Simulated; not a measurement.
**InBi3: what symmetry allows forces and stress to be**

```xyz
4
Lattice="1.6385 -4.6379 0.0000 1.6385 4.6379 0.0000 0.0000 0.0000 9.5921" Properties=species:S:1:pos:R:3 pbc="T T T"
In    1.6385    0.0000    0.0000
Bi    0.0000    0.0000    4.7961
Bi    0.8193    2.3190    7.3891
Bi    0.8193   -2.3190    2.2030
```

All numbers below come from DFT PBEsol, scalar-relativistic, plane waves, PAW.

Plane waves to 420 eV, a k mesh through Γ of 14×14×6 on the computed 4-atom cell and Gaussian smearing (0.10 eV); no spin polarisation.

This distorted cell has space group C222, with 4 operations.

Question: Without a calculation: in which directions can each atom feel a force?

Answer: A force must be left unchanged by every operation that keeps its atom in place, so it lies in the space that those operations leave fixed. Atoms that the group maps onto each other feel forces of one size.
```tsv
atom	site symmetry	operations at the site	equivalent to atom	allowed force (Cartesian)
In1	222	4	1	none
Bi2	222	4	2	none
Bi3	..2	2	3	along (0.00, 0.00, 1.00)
Bi4	..2	2	3	along (0.00, 0.00, 1.00)
```

That leaves 1 independent force component of 12. A relaxation in this cell that keeps the symmetry moves the atoms in these directions alone.

Question: And the stress tensor?

Answer: It must be invariant under the point group, which leaves 3 independent components: yz, xz, xy vanish.

Question: Do the computed values obey this?

Answer: Yes. Forces (eV/Å):
```
In1  0.000  0.000  0.000
Bi2  0.000  0.000  0.000
Bi3  0.000  0.000 -0.319
Bi4  0.000  0.000  0.319
```

Stress (GPa, compression positive, xx yy zz yz xz xy): -3.23 -6.19 -7.12 0.00 0.00 0.00. The program imposes the same operations on density, forces and stress, so this confirms the analysis and is no independent test of the calculation.

Spin–orbit coupling is left out, which can shift energies with elements as heavy as these.

Time and hardware: the PBEsol single point behind this (4 atoms in its input) took 2.5 min (wall time) on one thread (processor not recorded). Command: `dft run input.yaml --threads 1 --pin off --max-ram 1331MiB --backend cpu --events-out ev --progress --plain --runs-dir out`. The program was a development build.
